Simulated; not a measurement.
This is a single-point calculation with the program on GeSe2 (I-42d) from a database of computed structures; the level of theory is PBE0. The cell was relaxed beforehand with r2SCAN.

The input:
```yaml
crystal:
  lattice:
    - [-2.9790478154, 2.9790478154, 4.7701182748]
    - [2.9790478154, -2.9790478154, 4.7701182748]
    - [2.9790478154, 2.9790478154, -4.7701182748]
  atoms:
    - { symbol: Ge, position: [0.75, 0.25, 0.5] }
    - { symbol: Ge, position: [0.0, 0.0, 0.0] }
    - { symbol: Se, position: [0.6386408868, 0.625, 0.5136408868] }
    - { symbol: Se, position: [0.375, 0.8886408868, 0.0136408868] }
    - { symbol: Se, position: [0.875, 0.3613591132, 0.9863591132] }
    - { symbol: Se, position: [0.1113591132, 0.125, 0.4863591132] }
kpoints:
  mp_grid: { grid: [4, 4, 4] }
  band_path:
    path:
      - [0.0, 0.0, 0.0]
      - [0.0, 0.0, 0.5]
      - [0.25, 0.25, 0.25]
      - [0.0, 0.5, 0.0]
      - [0.5, 0.5, -0.5]
      - [0.3475071946, 0.6524928054, -0.3475071946]
      - [-0.3475071946, 0.3475071946, 0.3475071946]
      - [-0.1950143893, 0.1950143893, 0.5]
      - [0.5, 0.5, -0.1950143893]
      - [0.463542, 0.463542, -0.463542]
    npoints: 1
hamiltonian:
  xc: pbe0
scf:
  occupations: { method: fixed }
  n_extra_bands: 5
output:
  forces: true
  stress: true
  eigenvalues: true
```

Command: `dft run input.yaml --threads 4 --pin off --max-ram 5529MiB --backend cpu --events-out ev --progress --plain --runs-dir out`.

Q: It ran on 4 threads of Arm Neoverse N1 (shared host), load about 0.8 per core. About how long did it take, and how much host memory at the peak?

A: About 5.6 min, with a peak of 2.9 GiB.

The output, standing remarks left out:
```
scf.n_extra_bands = 5 over 46 filled bands (N_el = 92.0): the run solves 51 bands
Pseudopotential: Ge, paw, valence charge 14, recommended cutoff 420 eV (normal)
Pseudopotential: Se, paw, valence charge 16, recommended cutoff 420 eV (normal)
Functional definition: PBE0
Crystal: 6 atoms, lattice volume = 169.334 Å³
Basis set: ecut = 420 eV, 3315 PW (Γ)
Symmetry: 8 space group operations
Space group: I-42d (ITA 122)
k-points: 13 of 64 (time reversal used)
[warm-up without exact exchange]
SCF iter   1: HF=-30467.786083 eV  Δρ=1.17e-3  dr2=2.23e-3
SCF iter   2: HF=-30467.786941 eV  Δρ=5.01e-4  dr2=4.25e-4
SCF iter   3: HF=-30467.787137 eV  Δρ=2.57e-4  dr2=7.46e-5
SCF 1 stopped early in 3 iterations: F = -30467.787233 eV  dr2 = 7.46e-5
[exact exchange on]
SCF iter   1: HF=-30475.285633 eV  Δρ=7.14e-3  dr2=4.60e-2
SCF iter   2: HF=-30475.249997 eV  Δρ=2.58e-3  dr2=8.70e-3
SCF iter   3: HF=-30475.248979 eV  Δρ=9.91e-4  dr2=5.39e-3
SCF iter   4: HF=-30475.283694 eV  Δρ=1.10e-3  dr2=1.05e-3
SCF iter   5: HF=-30475.283277 eV  Δρ=1.28e-4  dr2=1.79e-4
SCF iter   6: HF=-30475.284305 eV  Δρ=1.48e-4  dr2=3.26e-5
SCF iter   7: HF=-30475.284297 eV  Δρ=1.36e-5  dr2=6.45e-6
SCF 2 stopped early in 7 iterations: F = -30475.284297 eV  dr2 = 6.45e-6
hybrid outer 1: dexx = +4.273e-2 eV, tail = 3.85e-4 eV
SCF iter   1: HF=-30475.285527 eV  Δρ=7.14e-5  dr2=5.05e-6
SCF iter   2: HF=-30475.285541 eV  Δρ=2.97e-5  dr2=1.31e-6
SCF iter   3: HF=-30475.285541 eV  Δρ=1.20e-5  dr2=2.16e-7
SCF iter   4: HF=-30475.285542 eV  Δρ=4.46e-6  dr2=2.51e-8
SCF iter   5: HF=-30475.285542 eV  Δρ=4.86e-7  dr2=4.94e-9
SCF iter   6: HF=-30475.285542 eV  Δρ=7.55e-7  dr2=1.12e-9
SCF 3 converged in 6 iterations: F = -30475.285542 eV  dr2 = 1.12e-9
hybrid outer 2: dexx = +1.009e-5 eV, tail = 2.57e-7 eV, Δε = 2.02e-3 eV, ΔF = 8.56e-3 eV/Å
SCF iter   1: HF=-30475.285543 eV  Δρ=1.73e-6  dr2=3.20e-9
SCF iter   2: HF=-30475.285543 eV  Δρ=3.88e-7  dr2=2.89e-10
SCF 4 converged in 2 iterations: F = -30475.285543 eV  dr2 = 2.89e-10
hybrid outer 3: dexx = +1.858e-9 eV, tail = 1.38e-9 eV, Δε = 6.88e-5 eV, ΔF = 4.99e-4 eV/Å
NSCF: frozen V_eff on 10 k-points
hybrid SCF converged: 3 outer / 15 inner (+3 warm-up)
Free energy (F): -30475.285543 eV
Fermi energy:    4.534428 eV
--- Forces (eV/Å), atoms counted from 1 ---
  atom   1  Ge      0.00000      0.00000      0.00000
  atom   2  Ge      0.00000      0.00000      0.00000
  atom   3  Se      0.00000      0.08501      0.00000
  atom   4  Se      0.08501      0.00000      0.00000
  atom   5  Se    -0.08501      0.00000      0.00000
  atom   6  Se      0.00000    -0.08501      0.00000
--- Stress (GPa, compression-positive) ---
       -0.195951       0.000000       0.000000
        0.000000      -0.195951       0.000000
        0.000000       0.000000      -0.023061
  P = ⅓ Tr σ = -0.1383 GPa (-1.383 kbar)
--- Band table (eV; the first three rows and the last of 13) ---
  k-point 0: bands = […, 2.4937, 2.5694, 2.5694, 4.1478, 4.1478, 4.5344, 7.9525, 8.6920, 8.7225, 10.7718, …]
  k-point 1: bands = […, 2.4810, 2.7743, 2.9946, 3.5603, 3.8825, 3.9571, 8.5447, 8.7128, 9.7191, 10.5098, …]
  k-point 2: bands = […, 2.3752, 2.3752, 3.5476, 3.5476, 4.1638, 4.1638, 8.0917, 8.0917, 9.9986, 9.9986, …]
  k-point 12: bands = […, 2.3248, 2.3248, 2.3840, 2.3840, 3.9722, 3.9722, 7.7980, 7.7980, 9.0922, 9.0922, …]
```

The rows of the band table are 0: (0, 0, 0) = Γ, 1: (0, 0, 1/4), 2: (0, 0, -1/2) = X, 12: (-1/2, -1/2, -1/2) = M.

The file bands.tsv (bands near the Fermi energy, numbered from 0, rounded):
```tsv
# k_distance	band_41	band_42	band_43	band_44	band_45	band_46	band_47	band_48	band_49
# fermi_ev = 4.534428
# [0, 0, 0] at k_distance = 0.000000
# [0, 0, 0.5] at k_distance = 0.745688
# [0.25, 0.25, 0.25] at k_distance = 1.074988
# [0, 0.5, 0] at k_distance = 1.602269
# [0.5, 0.5, -0.5] at k_distance = 2.223931
# [0.3475071946, 0.6524928054, -0.3475071946] at k_distance = 2.545557
# [-0.3475071946, 0.3475071946, 0.3475071946] at k_distance = 3.322042
# [-0.1950143893, 0.1950143893, 0.5] at k_distance = 3.643668
# [0.5, 0.5, -0.1950143893] at k_distance = 4.420152
# [0.463542, 0.463542, -0.463542] at k_distance = 4.877529
# levels_relative_to = fermi_ev
0.000	-1.965	-1.965	-0.387	-0.387	0.000	3.418	4.158	4.188	6.237
0.746	-2.159	-0.987	-0.987	-0.371	-0.371	3.557	3.557	5.464	5.464
1.075	-2.530	-0.730	-0.730	-0.727	-0.727	3.714	3.714	5.334	5.334
1.602	-2.437	-1.233	-1.056	-0.682	-0.419	3.935	4.162	5.567	5.818
2.224	-2.210	-2.150	-2.150	-0.562	-0.562	3.264	3.264	4.558	4.558
2.546	-2.201	-1.736	-0.944	-0.894	-0.240	3.472	3.824	4.684	5.615
3.322	-2.201	-1.736	-0.944	-0.894	-0.240	3.472	3.824	4.684	5.615
3.644	-2.243	-1.140	-1.140	-0.469	-0.469	3.684	3.684	5.548	5.548
4.420	-2.243	-1.140	-1.140	-0.469	-0.469	3.684	3.684	5.548	5.548
4.878	-2.196	-2.162	-2.083	-0.568	-0.568	3.242	3.320	4.584	4.584
```
In order the rows are Γ, X, P, N, M, S, S₀, R, G, Γ–M (0.93).

The PBE0 gap is indirect, 3.24 eV (Γ to Γ–M (0.93 of the way from Γ)), below the direct gap of 3.42 eV at Γ. Edges are sought over the mesh and the listed points. The mean stress, -0.1 GPa, is small, and the program warns that its thresholds are loose for a hybrid's stress. The largest force is 0.09 eV/Å.

The values are computed, spin-unpolarised, and not measurements.

Spin-orbit coupling is left out.

The meshes of the hybrids are coarse, so their gaps aren't converged to the digits shown.
